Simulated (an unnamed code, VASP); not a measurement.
# One calculation of B6As, two programs

```xyz
14
Lattice="3.0101 1.7379 3.8675 -3.0101 1.7379 3.8675 0.0000 -3.4757 3.8675" Properties=species:S:1:pos:R:3 pbc="T T T"
B     0.0000   -1.0730    1.3859
B    -0.9293    0.5365    1.3859
B     1.6488   -0.9519    7.4099
B     0.0000    1.9038    7.4099
B    -1.6488   -0.9519    7.4099
B     1.6488    0.9519    4.1925
B    -1.6488    0.9519    4.1925
B     0.0000   -1.9038    4.1925
B     0.9293   -0.5365   10.2164
B     0.0000    1.0730   10.2164
B    -0.9293   -0.5365   10.2164
B     0.9293    0.5365    1.3859
As    0.0000    0.0000    6.9714
As    0.0000    0.0000    4.6309
```

Alike in both runs: functional r2SCAN; k mesh 6 × 6 × 6; occupations gaussian, width 0.02 eV; no spin polarisation.

The unnamed code relaxed the structure, and its values are those at the end. VASP's run is a single point on that final structure, the one shown.

|  | VASP | unnamed code |
| --- | --- | --- |
| version | VASP 6.6.1 | unnamed code |
| potentials or method | VASP PAW PBE potentials, release 64 (B, As) | scalar-relativistic, plane waves, PAW |
| plane-wave cutoff (eV) | 520 | 500 |
| valence electrons in the cell | 46 | 66 |

|  | VASP | unnamed code | unnamed code less VASP |
| --- | --- | --- | --- |
| gap on the k mesh at the Fermi level (eV) | 2.96 | 2.95 | -0.007 |
| least direct gap on the mesh (eV) | 3.00 | 2.99 | -0.006 |
| pressure (GPa) | 13.6 | 13.2 | -0.41 |
| rms of the force components (eV/Å) | 0.008 | 0.002 | -0.0066 |

The two sets of potentials don't hold the same shells in valence.

Caveats: the PAW data sets were made with another functional, which shifts forces and pressure a little (VASP). A k mesh can miss the band edges. r2SCAN opens gaps a little over a GGA but as a rule still falls short of measured ones.

Cost of the runs:

- unnamed code: 31 s of wall time on 4 threads of an Arm Neoverse V1, started by `dft run input.yaml --threads 4 --pin off --max-ram 10240MiB --backend cpu --events-out ev --progress --plain --runs-dir out`.

Each run was timed once on a shared host, so it is rough. The unnamed code's time covers its whole relaxation, of 5 steps. The unnamed code was a development build. These times show the scale of the cost.
